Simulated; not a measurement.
# SCF questions for TiO2

System: TiO2, an experimental structure (space group P4_2/mnm); the cell holds 6 atoms. Source: COD entry 9007432; the sample's temperature and pressure aren't taken into account, and it need not be the stable phase.

```yaml
crystal:
  lattice:
    - [4.59400, 0.00000, 0.00000]
    - [0.00000, 4.59400, 0.00000]
    - [0.00000, 0.00000, 2.95900]
  atoms:
    - { symbol: Ti, position: [0.00000, 0.00000, 0.00000] }
    - { symbol: Ti, position: [0.50000, 0.50000, 0.50000] }
    - { symbol: O, position: [0.30600, 0.30600, 0.00000] }
    - { symbol: O, position: [0.19400, 0.80600, 0.50000] }
    - { symbol: O, position: [0.69400, 0.69400, 0.00000] }
    - { symbol: O, position: [0.80600, 0.19400, 0.50000] }
```

Site labels below count the atoms in this order, from 1.

Level of theory: DFT, PBE, PAW, plane waves, scalar-relativistic.

| Setting | Value |
| --- | --- |
| Plane-wave cutoff | 420 eV |
| k-point mesh | 4×4×6 (Γ-centred) |
| Occupations | Fermi–Dirac smearing, 0.05 eV |
| Spin | collinear, starting moments Ti1 1.00, Ti2 1.00 μB |

The starting density is a sum of atomic densities. β is the mixing step of the charge; the magnetisation has a step of its own, which the program sets unless it is named.

Gaps of semilocal functionals run low against measured ones. Only one magnetic start was run, with no search, so the state need not be the lowest.

Default run: converged in 14 iterations, non-magnetic, a gap of 1.93 eV on the k-mesh. The search for lower states is off, and runs that name a mixer don't switch to direct minimisation.

Question: Change to iteration limit 10. Does it converge, and to what?

Answer: Not converged after 10 iterations. The run is cut off after 10 iterations, too early to settle (residual 2.6e+00 eV at the start, 1.3e-04 eV at the end).

Question: Change to Fermi–Dirac smearing, width 0.5 eV (limit 50 iterations). Does it converge, and to what?

Answer: Converged in 15 iterations: free energy shifted by -31.6 meV/atom, zero-width estimate shifted by +36.6 meV/atom, so these numbers say nothing of the material, forces change by up to 0.118 eV/Å, pressure 7.4 GPa against 5.4.

Question: What happens with linear mixing, β 0.4, Kerker (limit 50 iterations)?

Answer: Converged in 41 iterations: the same free energy.

Question: Outcome with cold smearing, width 0.3 eV (limit 50 iterations)?

Answer: Converged in 15 iterations: free energy unchanged, zero-width estimate unchanged, the program narrowed the width to 0.27 eV on its way.

Question: What happens with Broyden, β 0.7, preconditioner Kerker (limit 50 iterations)?

Answer: Converged in 13 iterations: the same free energy.

Question: Rank these settings by the iterations they needed, fewest first.
A. Broyden, β 1.0, history 3, no preconditioner
B. linear mixing, β 0.4, Kerker
C. default SCF settings

Answer: A (13), C (14), B (41).

Timing: 7 timed runs behind this (inputs of 6 atoms; 1 unconverged or failed) lasted 4.1 to 9 s of wall time each (median 5.8 s), on 2 threads of Intel Xeon Platinum 8259CL (Skylake/Cascade Lake). Launch command: `dft run input.yaml --threads 2 --pin off --max-ram 5120MiB --backend cpu --events-out ev --progress --plain --runs-dir out`. The hosts were shared, and the program was a development build.
